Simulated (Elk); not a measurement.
# CuAu (P4/mmm) in Elk: settings compared, part 2 of 3

Elk 11.2.3 (patched build). The steps go on from the part before.

## Step 3: Band structure, LDA

File elk.in:

```
tasks
  0
  21

xctype
  3

rgkmax
  8.0

gmaxvr
  14.0

lmaxapw
  10

lmaxo
  10

nrmtscf
  1.5

nempty
  8

epspot
  1e-06

epsengy
  1e-05

maxscl
  120

stype
  3

swidth
  0.001837466

tforce
  .true.

plot1d
  8 80
  0.0 0.0 0.0
  0.0 0.5 0.0
  0.5 0.5 0.0
  0.0 0.0 0.0
  0.0 0.0 0.5
  0.0 0.5 0.5
  0.5 0.5 0.5
  0.0 0.0 0.5

sppath
  './'

avec
  5.31154667527 0.00000000000 0.00000000000
  0.00000000000 5.31154667527 0.00000000000
  0.00000000000 0.00000000000 6.96364076925

atoms
  2
  'Au.in'
  1
  0.0000000000 0.0000000000 0.0000000000   0.000 0.000 0.000
  'Cu.in'
  1
  0.5000000000 0.5000000000 0.5000000000   0.000 0.000 0.000

ngridk
  9 9 7
```

File Au.in:

```
 'Au'                                       : spsymb
 'gold'                                     : spname
  -79.0000                                  : spzn
   359048.0562                              : spmass
  0.225018E-06    2.4900    44.0868    700    : rminsp, rmt, rmaxsp, nrmt
  22                                        : nstsp
   1   0   1   2.00000  T                   : nsp, lsp, ksp, occsp, spcore
   2   0   1   2.00000  T
   2   1   1   2.00000  T
   2   1   2   4.00000  T
   3   0   1   2.00000  T
   3   1   1   2.00000  T
   3   1   2   4.00000  T
   3   2   2   4.00000  T
   3   2   3   6.00000  T
   4   0   1   2.00000  T
   4   1   1   2.00000  T
   4   1   2   4.00000  T
   4   2   2   4.00000  T
   4   2   3   6.00000  T
   4   3   3   6.00000  F
   4   3   4   8.00000  F
   5   0   1   2.00000  T
   5   1   1   2.00000  F
   5   1   2   4.00000  F
   5   2   2   4.00000  F
   5   2   3   6.00000  F
   6   0   1   1.00000  F
   1                                        : apword
    0.1500   0  F                           : apwe0, apwdm, apwve
   0                                        : nlx
   7                                        : nlorb
   0   2                                    : lorbl, lorbord
    0.1500   0  F                           : lorbe0, lorbdm, lorbve
    0.1500   1  F
   1   2                                    : lorbl, lorbord
    0.1500   0  F                           : lorbe0, lorbdm, lorbve
    0.1500   1  F
   2   2                                    : lorbl, lorbord
    0.1500   0  F                           : lorbe0, lorbdm, lorbve
    0.1500   1  F
   3   2                                    : lorbl, lorbord
    0.1500   0  F                           : lorbe0, lorbdm, lorbve
    0.1500   1  F
   3   2                                    : lorbl, lorbord
    0.1500   0  F                           : lorbe0, lorbdm, lorbve
   -2.9275   0  T
   1   2                                    : lorbl, lorbord
    0.1500   0  F                           : lorbe0, lorbdm, lorbve
   -2.0422   0  T
   2   2                                    : lorbl, lorbord
    0.1500   0  F                           : lorbe0, lorbdm, lorbve
   -0.2406   0  T
```

File Cu.in:

```
 'Cu'                                       : spsymb
 'copper'                                   : spname
  -29.0000                                  : spzn
   115837.2717                              : spmass
  0.371391E-06    2.1300    42.9740    500    : rminsp, rmt, rmaxsp, nrmt
  10                                        : nstsp
   1   0   1   2.00000  T                   : nsp, lsp, ksp, occsp, spcore
   2   0   1   2.00000  T
   2   1   1   2.00000  T
   2   1   2   4.00000  T
   3   0   1   2.00000  T
   3   1   1   2.00000  F
   3   1   2   4.00000  F
   3   2   2   4.00000  F
   3   2   3   6.00000  F
   4   0   1   1.00000  F
   1                                        : apword
    0.1500   0  F                           : apwe0, apwdm, apwve
   0                                        : nlx
   5                                        : nlorb
   0   2                                    : lorbl, lorbord
    0.1500   0  F                           : lorbe0, lorbdm, lorbve
    0.1500   1  F
   1   2                                    : lorbl, lorbord
    0.1500   0  F                           : lorbe0, lorbdm, lorbve
    0.1500   1  F
   2   2                                    : lorbl, lorbord
    0.1500   0  F                           : lorbe0, lorbdm, lorbve
    0.1500   1  F
   1   2                                    : lorbl, lorbord
    0.1500   0  F                           : lorbe0, lorbdm, lorbve
   -2.6152   0  T
   2   2                                    : lorbl, lorbord
    0.1500   0  F                           : lorbe0, lorbdm, lorbve
   -0.1918   0  T
```

Potentials or basis: APW+lo.

The run is started by

```console
> OMP_NUM_THREADS=2 elk
```

INFO.OUT:

```text
┌─────────────────────────┐
│ Elk code version 11.2.3 │
└─────────────────────────┘

All units are atomic (Hartree, Bohr, etc.)

┌─────────────────────────────────────────────────┐
│ Ground-state run starting from atomic densities │
└─────────────────────────────────────────────────┘

Lattice vectors :
   5.311546675       0.000000000       0.000000000
   0.000000000       5.311546675       0.000000000
   0.000000000       0.000000000       6.963640769

Reciprocal lattice vectors :
   1.182929510       0.000000000       0.000000000
   0.000000000       1.182929510       0.000000000
   0.000000000       0.000000000      0.9022845255

Unit cell volume      :    196.4619108
Brillouin zone volume :    1.262586791

Muffin-tin inner radius fraction :   0.1000000000E-01

Nuclei treated as point charges

Species : 1 (Au)
 parameters loaded from : Au.in
 name : gold
 nuclear charge    :   -79.00000000
 electronic charge :    79.00000000
 atomic mass :    359048.0562
 muffin-tin radius :    2.490000000
 number of radial points in muffin-tin :   1049
 inner part over the whole radius :   0.9889846651E-02
 number on inner part of muffin-tin    :    758
 approximate nuclear radius :   0.1033733540E-03
 number of mesh points to nuclear radius :    413
 atomic positions (lattice), magnetic fields (Cartesian) :
  1 :   0.00000000  0.00000000  0.00000000    0.00000000  0.00000000  0.00000000

Species : 2 (Cu)
 parameters loaded from : Cu.in
 name : copper
 nuclear charge    :   -29.00000000
 electronic charge :    29.00000000
 atomic mass :    115837.2717
 muffin-tin radius :    2.130000000
 number of radial points in muffin-tin :    749
 inner part over the whole radius :   0.9942229512E-02
 number on inner part of muffin-tin    :    533
 approximate nuclear radius :   0.7406004541E-04
 number of mesh points to nuclear radius :    268
 atomic positions (lattice), magnetic fields (Cartesian) :
  1 :   0.50000000  0.50000000  0.50000000    0.00000000  0.00000000  0.00000000

Total number of atoms per unit cell :    2
Total muffin-tin volume :    105.1463666
 ratio of muffin-tin to unit cell volume :   0.5351997557

Spin treatment :
 spin-unpolarised

Number of Bravais lattice symmetries :   16
Number of crystal symmetries         :   16
Crystal has inversion symmetry
Real symmetric eigensolver will be used

k-point grid :      9     9     7
k-point offset :    0.000000000       0.000000000       0.000000000
k-point set is reduced with full crystal symmetry group
Total number of k-points :       60

Muffin-tin radius times maximum |G+k| :    8.000000000
 using average radius
Maximum |G+k| for APW functions       :    3.463203463
Maximum (1/2)|G+k|²                   :    5.996889114
Maximum |G| for potential and density :    14.00000000
Constant for pseudocharge density :    9
 order of it for each species :   16  16
 order of it for pair densities of each species (exact exchange by exxq0 0: 20) :   15  11
Radial integration step length :    1

G-vector grid sizes :     24    24    32
Number of G-vectors :     9163

Maximum angular momentum used for
 APW functions            :   10
 outer part of muffin-tin :   10
 inner part of muffin-tin :    2

Total nuclear charge    :   -108.0000000
Total core charge       :    60.00000000
Total valence charge    :    48.00000000
Total excess charge     :    0.000000000
Total electronic charge :    108.0000000

Effective Wigner radius, rₛ :   0.7572779875

Number of empty states         :     16
Total number of valence states :     41
Total number of core states    :     60

Third-order local-orbitals added for an l without core states : T
Total number of local-orbitals :     60

Exchange-correlation functional :      3     0     0
 Perdew-Wang/Ceperley-Alder, Phys. Rev. B 45, 13244 (1992)
 gradient requirement :    0
 local density approximation (LDA)

Smearing type :    3
[... 16 lines left out ...]

Energies :
 Fermi                       :     0.20340571140495
 sum of occupied eigenvalues :     -12660.133335386
 electron kinetic            :      23534.688757247
 core electron kinetic       :      22477.460256143
 Coulomb                     :     -43805.927105577
 Coulomb potential           :     -35654.204383082
 nuclear-nuclear             :     -2028.3007889793
 electron-nuclear            :     -47949.767795797
 Madelung                    :     -25978.824914036
 xc potential                :     -540.61770955109
 exchange                    :     -408.15544054954
 correlation                 :     -10.821703586705
 electron entropic           :    -0.20852155696274E-03
 total energy                :     -20690.215700988

Density of states at Fermi energy :    18.22367141
 (states/Hartree/unit cell)
[... 6 lines left out ...]
Charges :
 core                        :    60.00000000
 valence                     :    48.00000000
 interstitial                :    3.335343749
 muffin-tins (core leakage)
  species : 1 (Au)
   atom 1                    :    77.35120606     (  0.5707844671E-03)
  species : 2 (Cu)
   atom 1                    :    27.31345019     (  0.8102624699E-03)
 total in muffin-tins        :    104.6646563
 total calculated charge     :    107.9986151
 total charge                :    108.0000000
 error                       :   0.1384875746E-02

┌─────────────────┐
│ Loop number : 2 │
└─────────────────┘

Energies :
 Fermi                       :     0.20306756105042
 sum of occupied eigenvalues :     -12660.264747896
 electron kinetic            :      23535.438514936
 core electron kinetic       :      22477.734297791
 Coulomb                     :     -43806.453967921
 Coulomb potential           :     -35654.069442762
 nuclear-nuclear             :     -2028.3007889793
 electron-nuclear            :     -47950.960550694
 Madelung                    :     -25979.419246540
 xc potential                :     -541.63382007033
 exchange                    :     -408.19603573349
 correlation                 :     -10.822779320263
 electron entropic           :    -0.19949426019438E-03
 total energy                :     -20690.034467533

Density of states at Fermi energy :    17.40862153
 (states/Hartree/unit cell)
[... 6 lines left out ...]
Charges :
 core                        :    60.00000000
 valence                     :    48.00000000
 interstitial                :    3.319772115
 muffin-tins (core leakage)
  species : 1 (Au)
   atom 1                    :    77.34404951     (  0.5696202552E-03)
  species : 2 (Cu)
   atom 1                    :    27.33617838     (  0.8072508920E-03)
 total in muffin-tins        :    104.6802279
 total calculated charge     :    107.9986193
 total charge                :    108.0000000
 error                       :   0.1380708415E-02

RMS change in Kohn-Sham potential (target) :   0.1742483502     (  0.1000000000E-05)
Absolute change in total energy (target)   :   0.1812334547     (  0.1000000000E-04)

[... 13 loops left out; their totals and residuals stand in TOTENERGY.OUT and RMSDVS.OUT ...]

┌──────────────────┐
│ Loop number : 16 │
└──────────────────┘

Energies :
 Fermi                       :     0.32207559998860
 sum of occupied eigenvalues :     -12652.408123509
 electron kinetic            :      23549.339603700
 core electron kinetic       :      22478.905752374
 Coulomb                     :     -43819.268816726
 Coulomb potential           :     -35644.453138287
 nuclear-nuclear             :     -2028.3007889793
 electron-nuclear            :     -47986.607947235
 Madelung                    :     -25997.042247582
 xc potential                :     -557.29458892161
 exchange                    :     -409.10310411143
 correlation                 :     -10.847366249506
 electron entropic           :    -0.13662193428075E-03
 total energy                :     -20689.879820009

Density of states at Fermi energy :    12.55302122
 (states/Hartree/unit cell)
[... 6 lines left out ...]
Charges :
 core                        :    60.00000000
 valence                     :    48.00000000
 interstitial                :    2.921313524
 muffin-tins (core leakage)
  species : 1 (Au)
   atom 1                    :    77.46545916     (  0.5179900900E-03)
  species : 2 (Cu)
   atom 1                    :    27.61322732     (  0.7434335667E-03)
 total in muffin-tins        :    105.0786865
 total calculated charge     :    107.9987346
 total charge                :    108.0000000
 error                       :   0.1265379065E-02

RMS change in Kohn-Sham potential (target) :   0.2937188247E-06 (  0.1000000000E-05)
Absolute change in total energy (target)   :   0.3771114280E-05 (  0.1000000000E-04)

Convergence targets achieved

┌──────────────────┐
│ Loop number : 17 │
└──────────────────┘

Energies :
 Fermi                       :     0.32207568992738
 sum of occupied eigenvalues :     -12652.408113340
 electron kinetic            :      23549.339608420
 core electron kinetic       :      22478.905754780
 Coulomb                     :     -43819.268819508
 Coulomb potential           :     -35644.453141817
 nuclear-nuclear             :     -2028.3007889793
 electron-nuclear            :     -47986.607949442
 Madelung                    :     -25997.042248599
 xc potential                :     -557.29457994263
 exchange                    :     -409.10310398607
 correlation                 :     -10.847366241606
 electron entropic           :    -0.13662192938396E-03
 total energy                :     -20689.879817938

Density of states at Fermi energy :    12.55302050
 (states/Hartree/unit cell)
[... 6 lines left out ...]
Charges :
 core                        :    60.00000000
 valence                     :    48.00000000
 interstitial                :    2.921313914
 muffin-tins (core leakage)
  species : 1 (Au)
   atom 1                    :    77.46545915     (  0.5179900654E-03)
  species : 2 (Cu)
   atom 1                    :    27.61322693     (  0.7434334981E-03)
 total in muffin-tins        :    105.0786861
 total calculated charge     :    107.9987346
 total charge                :    108.0000000
 error                       :   0.1265378970E-02

┌──────────────────────────────┐
│ Self-consistent loop stopped │
└──────────────────────────────┘

Warning : core states of species 1 leak from the muffin-tin :   0.5179900654E-03

Warning : core states of species 2 leak from the muffin-tin :   0.7434334981E-03

Wrote STATE.OUT

Forces :
 species :    1 (Au)
  atom :    1
   Hellmann-Feynman          :     0.00000000   -0.00000000    0.00000000
   IBS                       :     0.00000000    0.00000000    0.00000000
   total force               :     0.00000000    0.00000000    0.00000000
   total magnitude           :     0.00000000
 species :    2 (Cu)
  atom :    1
   Hellmann-Feynman          :     0.00000000    0.00000000    0.00000000
   IBS                       :    -0.00000000    0.00000000    0.00000000
   total force               :     0.00000000    0.00000000    0.00000000
   total magnitude           :     0.00000000
```

It took 57 s on 2 threads of Arm Neoverse V1, shared host; peak memory 0.14 GiB.

What came out:

```yaml
Free_energy: -563000.3111 eV
Band_gap_along_the_path: none (metal or under the smearing width)
Density_of_states_at_the_Fermi_level: 0.46 states/eV per cell
```

Levels at the corners of the path, in eV from the Fermi level:
```
point  band 20  band 21  band 22  band 23  band 24  band 25  band 26  band 27  band 28  band 29
    Γ    -2.80    -2.09    -1.63    -1.42    -1.42     2.08     8.00     9.99     9.99    16.85
    X    -3.01    -2.94    -2.38    -2.17    -0.83    -0.10     9.41     9.54    11.33    11.34
    M    -1.59    -1.57    -1.32    -1.32     0.66     0.66     5.14     6.78     9.99    11.59
    Γ    -2.80    -2.09    -1.63    -1.42    -1.42     2.08     8.00     9.99     9.99    16.85
    Z    -3.18    -2.66    -2.33    -2.31    -2.31    -1.94    14.44    14.59    14.59    15.16
    R    -1.79    -1.68    -1.56    -1.50    -1.04    -1.03     2.67     4.35    15.98    16.11
    A    -3.10    -2.10    -1.58    -1.56     5.23     5.53     5.53     6.10     6.99     7.03
    Z    -3.18    -2.66    -2.33    -2.31    -2.31    -1.94    14.44    14.59    14.59    15.16
```

Caveat: spin-orbit coupling is left out, which moves the levels of the heavy elements; some core charge leaks from the spheres.

[end of part 2 of 3]
